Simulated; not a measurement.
Set up this calculation, as the native input.

```yaml
Task: band structure
Functional: r2SCAN
Potentials_or_basis: all-electron LAPW, scalar-relativistic
Cutoff: 197 eV (chosen from the basis error)
Basis_error_allowed: 0.002 eV/atom
k_mesh: 8 × 8 × 4
Occupations: fermi-dirac, width 0.05 eV
Spin: no spin polarisation
```

The system is Si.

```
Si
1.0
     3.83132    0.00000    0.00000
    -1.91566    3.31802    0.00000
     0.00000    0.00000    6.33262
Si
4
Direct
  0.66667 0.33333 0.93699
  0.33333 0.66667 0.43699
  0.66667 0.33333 0.56301
  0.33333 0.66667 0.06301
```

This isn't the form of Si at room conditions, which is diamond.

One way to write it, as run:

input.yaml

```yaml
crystal:
  lattice:
    - [3.8313174605, 0.0, 0.0]
    - [-1.9156587303, 3.3180182508, 0.0]
    - [0.0, 0.0, 6.3326220002]
  atoms:
    - { symbol: Si, position: [0.6666666667, 0.3333333333, 0.9369905] }
    - { symbol: Si, position: [0.3333333333, 0.6666666667, 0.4369905] }
    - { symbol: Si, position: [0.6666666667, 0.3333333333, 0.5630095] }
    - { symbol: Si, position: [0.3333333333, 0.6666666667, 0.0630095] }
kpoints:
  mp_grid: { grid: [8, 8, 4] }
  band_path:
    path:
      - [0.0, 0.0, 0.0]
      - [0.5, 0.0, 0.0]
      - [0.3333333333, 0.3333333333, 0.0]
      - [0.0, 0.0, 0.0]
      - [0.0, 0.0, 0.5]
      - [0.5, 0.0, 0.5]
      - [0.3333333333, 0.3333333333, 0.5]
      - [0.0, 0.0, 0.5]
    npoints: 10
scf:
  occupations: { method: fermi_dirac, width: 0.05 }
hamiltonian:
  xc: r2scan
  pseudopotentials: { kind: all_electron, lapw: { basis_error: 0.002 } }
output:
  forces: true
  stress: true
  eigenvalues: true
```

Potentials or basis: all-electron LAPW, scalar-relativistic.

Run with:

```sh
$ dft run input.yaml --threads 2 --pin off --max-ram 6144MiB --backend cpu --events-out ev --progress --plain --runs-dir out
```

It gave:

```yaml
Pressure: 0.2 GPa
Largest_force: 0.004 eV/Å
Band_gap_on_the_k_mesh: 0.60 eV, indirect (least direct gap 1.36 eV)
Band_gap_along_the_path: 0.60 eV, indirect (least direct gap 1.36 eV)
```

Run time: 13 s on 2 threads of AMD EPYC 7R43 64-Core Processor (Zen 3) (shared host), peak memory 0.37 GiB.
